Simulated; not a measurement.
Crystal: SnS.

```xyz
2
Lattice="0.0000 2.9000 2.9000 2.9000 0.0000 2.9000 2.9000 2.9000 0.0000" Properties=species:S:1:pos:R:3 pbc="T T T"
Sn    2.9000    2.9000    2.9000
S     0.0000    0.0000    0.0000
```

Measurements of this composition are mostly on another form, of space group No. 62.

Base run:

| Property | Result |
| --- | --- |
| Program | unnamed code |
| Functional | PBEsol |
| Potentials or basis | built-in PAW |
| Cutoff | 420 eV (not typed: the program's choice for these potentials) |
| k mesh | 8 × 8 × 8 |
| Occupations | fermi-dirac, width 0.05 eV |
| Spin | no spin polarisation |

Its results: pressure -1.8 GPa.

Task: The run is repeated on the same cell with these changes: functional from PBEsol to LDA. What comes out?

Result: Pressure -3.4 GPa.

LDA binds more tightly than PBEsol, so the same cell stands under less pressure.

Caveats: the PAW data sets come from PBE, with cores solved anew for the run's functional, which leaves a small shift of forces and pressure.

Wall times with 2 atoms in the input: PBEsol single point, 1.5 s; LDA band structure, 4 s. They ran on one thread of Intel Xeon at 2.3 GHz. Each time covers all that its run computed. The hosts were shared, and the program was a development build.
